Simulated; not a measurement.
**HfS2: single point with r2SCAN+D3(BJ)+U**

The system is HfS2.

```
Hf S
1.0
     3.63966    0.00000    0.00000
    -1.81983    3.15204    0.00000
     0.00000    0.00000    6.05556
Hf S
1 2
Direct
  0.00000 0.00000 0.00000
  0.33333 0.66667 0.23605
  0.66667 0.33333 0.76395
```

The cell is a database's computed one.

```json
{
 "Program": "unnamed code",
 "Task": "single point",
 "Functional": "r2SCAN",
 "Dispersion": "D3(BJ)",
 "Potentials or basis": "all-electron LAPW, scalar-relativistic",
 "Cutoff": "255 eV (chosen from the basis error)",
 "Basis error allowed": "0.001 eV/atom",
 "Occupations": "methfessel-paxton, width 0.05 eV",
 "Spin": "no spin polarisation",
 "Hubbard terms": "Hf d U = 6 eV",
 "Start of the occupations": "auto",
 "Double counting": "fll",
 "Hubbard projectors": "ortho-atomic",
 "Basis xc grid": "2",
 "Other functionals evaluated on the density": "LDA, revPBE, BLYP"
}
```

```json
{"Pressure": "6.0 GPa", "Largest force": "0.497 eV/Å", "Band gap on the k mesh": "2.73 eV, indirect (least direct gap 3.44 eV)"}
```

Forces in eV/Å, atoms in the order of the input:
```
Hf   0.000  0.000  0.000
S    0.000  0.000  0.497
S    0.000  0.000 -0.497
```

Stress tensor (GPa, compression positive):
```
7.67 0.00 0.00
0.00 7.67 0.00
0.00 0.00 2.63
```

Levels at points of the mesh, in eV from the valence-band top:
```csv
k point,band 28,band 29,band 30,band 31,band 32,band 33,band 34,band 35,band 36,band 37
"(0.00, 0.00, 0.00)",-2.79,-2.79,-0.11,-0.11,-0.08,3.70,3.70,4.04,5.99,5.99
"(0.00, -0.50, 0.00)",-3.10,-2.47,-2.15,-1.85,-1.42,2.83,5.44,5.52,6.77,6.98
```

Run time: 5.7 s on 2 threads of AMD EPYC 9R45 96-Core Processor (Zen 5), with other jobs on the host, peak memory 0.58 GiB.

Caveat: U is the effective U less J, on atomic orbitals that reach past the spheres; spin-orbit coupling is left out, which moves the levels of the heavy elements; the dispersion damping was fitted for another functional or another form of the correction. A k mesh can miss the band edges.
